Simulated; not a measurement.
All numbers below come from DFT PBE, scalar-relativistic, plane waves, PAW. All cells share a 420 eV cutoff and Γ-centred k meshes spaced at most about 0.3 Å⁻¹ (about 0.25 or finer for metals, 2π included). No spin polarisation.

All energies are static (0 K, no zero-point motion).

Question: Which of these relaxed structures of GeSbTe₃ is the lowest in energy?
A.

```
Ge Sb Te
1.0
     4.29949    0.00000    0.00000
     0.00000    4.29949    0.00000
     0.00000    0.00000    9.05914
Ge Sb Te
1 1 3
Direct
  0.50000 0.50000 0.74355
  0.00000 0.00000 0.96888
  0.50000 0.50000 0.06927
  0.00000 0.50000 0.49310
  0.50000 0.00000 0.49310
```

B.

```
Ge Sb Te
1.0
     6.18358    0.00000    0.00000
     0.00000    6.18358    0.00000
     0.00000    0.00000    5.60138
Ge Sb Te
1 1 3
Direct
  0.00000 0.00000 0.50000
  0.50000 0.50000 0.00000
  0.50000 0.00000 0.00000
  0.00000 0.50000 0.00000
  0.00000 0.00000 0.00000
```

C.

```
Ge Sb Te
1.0
     4.18471    0.00000    0.00000
     0.00000    4.18471    0.00000
     0.00000    0.00000    9.20161
Ge Sb Te
1 1 3
Direct
  0.00000 0.00000 0.00000
  0.50000 0.50000 0.50000
  0.50000 0.50000 0.16245
  0.50000 0.50000 0.83755
  0.00000 0.00000 0.50000
```

D.

```
Ge Sb Te
1.0
     6.42351    0.00000    0.00000
    -3.21175    5.56292    0.00000
     0.00000    0.00000    5.54031
Ge Sb Te
1 1 3
Direct
  0.00000 0.00000 0.50000
  0.00000 0.00000 0.00000
  0.50000 0.00000 0.00000
  0.00000 0.50000 0.00000
  0.50000 0.50000 0.00000
```

Answer: C. The next of these, A, lies 62 meV/atom higher. Forms: C P4/mmm; A P4mm; B P4/mmm; D P6/mmm. Counting all near atoms (for each partner element, those within 1.25 times its shortest distance or 1.15 times the sum of covalent radii, where it is the nearest in units of that sum or under 1.3; a plus sign parts groups by distance over the sum of covalent radii; the shortest distance is added where it exceeds 1.18 times the sum of covalent radii; a slash parts the counts of unlike sites): C has Ge 8 from 3.3 Å, Sb 6, Te 4/2+4; A has Ge 5, Sb 4, Te 5/6; B has Ge 2, Sb 4, Te 4/6; D has Ge 2, Sb 8, Te 6. C holds Te–Te pairs (shortest 2.99 Å) (bonds between like non-metal atoms; other contacts aren't counted). All come from invented guesses. The lowest form computed isn't among them: it has Ge and Sb ordered on tetradymite sites, space group R3m (No. 160), 31.1 Å³/atom, is reached from a Materials Project cell and lies 235 meV/atom below the best shown. Even the lowest of the cells shown lies +0.17 eV/atom against the elements.

For metals, differences of a few meV/atom aren't resolved. Weakly bound directions are ill-defined at this level, which has no dispersion term (P4mm), and this can change margins and order among such cells. Spin–orbit coupling, which can matter for Sb and Te, is left out. In P4/mmm at 32.2 Å³/atom, P4mm, P4/mmm at 42.8 Å³/atom, P6/mmm an odd number of electrons in the primitive cell allows no gap without spin; a larger cell or a magnetic state could open one. Cells relaxed within their symmetry can be saddle points. Some structure types and database cells were kept out of the candidates from the start, so a known form may be missing.
